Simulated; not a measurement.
## Generalised stacking fault in MgSiP₂

All numbers below come from DFT PBE, scalar-relativistic, plane waves, PAW. Settings: plane waves to 420 eV, k-mesh 5×5×3 (Γ-centred), Gaussian smearing 0.05 eV. No spin polarisation. Energies are free energies at this smearing, counted from the undisturbed cell; pressure is positive in compression.

Zero of the scan (relaxed at this level; it needn't be the usual structure):

```
CELL_PARAMETERS angstrom
-5.74975 0.00000 0.00000
0.00000 -5.74975 0.00000
0.00000 0.00000 10.26139
ATOMIC_POSITIONS crystal
Mg 0.00000 0.00000 0.06250
Mg 0.50000 0.50000 0.56250
Mg 0.00000 0.50000 0.31250
Mg 0.50000 0.00000 0.81250
Si 0.50000 0.50000 0.06250
Si 0.00000 0.00000 0.56250
Si 0.50000 0.00000 0.31250
Si 0.00000 0.50000 0.81250
P 0.29222 0.25000 0.18750
P 0.79222 0.75000 0.68750
P 0.75000 0.20778 0.43750
P 0.25000 0.70778 0.93750
P 0.20778 0.25000 0.68750
P 0.70778 0.75000 0.18750
P 0.75000 0.29222 0.93750
P 0.25000 0.79222 0.43750
```

The cut lies on the cell's a–b face, a (0 0 1) plane (indices in the standard cell, whose axes needn't be the Cartesian ones shown) of area 33.06 Å², between layers 1.28 Å apart. Vector c is tilted by f times 0·a + 1·b (length 5.750 Å) with the atoms' Cartesian places fixed: one unrelaxed fault a cell.

```
     f  γ (mJ/m²)
0.0000          0
0.1000        765
0.2000       2401
0.3000       3533
0.4000       3514
0.5000       3250
```

By symmetry 0.6000 repeats 0.4000, 0.8000 repeats 0.2000, 0.7000 repeats 0.3000, 0.9000 repeats 0.1000 in energy, with the opposite slope along the path. Where the gap reads zero the k-mesh, chosen for the insulator, is on the coarse side.

Cost: 6 runs of about 3.9 core-minutes in all, on Intel Xeon Platinum 8488C (Sapphire Rapids) (shared hosts).